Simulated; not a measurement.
## Na$_{3}$AuS$_{2}$: the gap against volume

Na$_{3}$AuS$_{2}$, R-3c, a = 7.719 Å, c = 16.753 Å. The structure is a COD entry; whether it is the stable form wasn't checked. The program: PBE, PAW, 420 eV, Γ-centred 6×6×6 mesh on 12 atoms, Gaussian smearing 0.02 eV; no spin polarisation. Shape and atoms are relaxed at each volume; x = ln(V/V0) with V0 = 24.013 Å³/atom. The gap is read at the mesh points alone.

| x | gap y (eV) |
| --- | --- |
| -0.1278 | 2.596 |
| -0.0943 | 2.522 |
| -0.0619 | 2.450 |
| -0.0305 | 2.378 |
| 0.0000 | 2.307 |
| 0.0296 | 2.239 |
| 0.0583 | 2.171 |
| 0.0953 | ? |

Task: Fit a straight line to the other rows, give the volume deformation potential of the gap and its pressure coefficient, and predict the missing gap. B0 = 26.7 GPa.

Result: Means x = -0.03237, y = 2.3804; Σ(Δx)² = 0.02693, ΣΔxΔy = -0.06153; the slope is their ratio. y = 2.3065 − 2.2850 x. The slope is the deformation potential a = dE_g/d ln V = -2.29 eV, and dE_g/dP = −a/B0 = 85.6 meV/GPa. At x = 0.0953 the fit asked for gives 2.089 eV. The run gave 2.084 eV, so the fit is 0.005 eV too high, a small miss on the scale of the series.

Spin-orbit coupling is left out, which matters for the bands of heavy elements. Semilocal functionals give gaps under the measured ones; changes of the gap mostly carry over better.

Cost: 8 runs of about 17 core-minutes in all, on Arm Neoverse V2 (shared hosts).